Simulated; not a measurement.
KAlH4: field gradients at two levels of theory

Cell: a Materials Project structure (computed, not necessarily an observed phase), its atoms then relaxed with PBE in this cell.

Space group Pnma (No. 62); a = 8.7681, b = 5.7201, c = 7.2713 Å.

| site | Wyckoff | site symmetry | x | y | z |
| --- | --- | --- | --- | --- | --- |
| K | 4c | .m. | 0.8242 | 0.7500 | 0.8352 |
| Al | 4c | .m. | 0.5703 | 0.2500 | 0.8206 |
| H9 | 8d | 1 | 0.9201 | 0.9799 | 0.1876 |
| H17 | 4c | .m. | 0.7178 | 0.2500 | 0.9570 |
| H21 | 4c | .m. | 0.0900 | 0.7500 | 0.4333 |

One atom of each set is listed.

First run. Level of theory: DFT, PBE, plane waves and PAW, scalar-relativistic, 420 eV cutoff, Γ-centred 3×5×4 k-points, Fermi–Dirac smearing 0.02 eV.

```tsv
site	V_zz (10²¹ V/m²)	η
K	-0.60	0.64
Al	-0.38	0.66
H9	0.85	0.04
H17	0.87	0.03
H21	0.99	0.00
```

Second run. The same atoms and settings, except that the functional is r2SCAN and the cutoff is 500 eV.

Question: Given the first result, estimate the second.

Answer: 

```json
{"site": "K", "V_zz": "-0.68", "η": "0.62", "change of V_zz": "-0.08"}
{"site": "Al", "V_zz": "-0.36", "η": "0.65", "change of V_zz": "+0.02"}
{"site": "H9", "V_zz": "0.85", "η": "0.04", "change of V_zz": "0.00"}
{"site": "H17", "V_zz": "0.87", "η": "0.04", "change of V_zz": "0.00"}
{"site": "H21", "V_zz": "0.99", "η": "0.00", "change of V_zz": "0.00"}
```

The largest change of V_zz is on K, from -0.60 to -0.68. In per cent, |V_zz| changes by +14 on K, 0 on H (all sites that start above 0.5).

For the second run: With these PAW files V_zz is typically within 2 to 3 % of all-electron values, but misses above 10 % occur on Al.

Timing: of two timed runs behind this (inputs of 24 atoms), the shorter needed 10 s of wall time and the longer 11 s, on 4 threads of Intel Xeon Platinum 8488C (Sapphire Rapids). Launch command: `dft run input.yaml --threads 4 --pin off --max-ram 10240MiB --backend cpu --events-out ev --progress --plain --runs-dir out`. The hosts were shared, so the times are rough. The program was a development build.
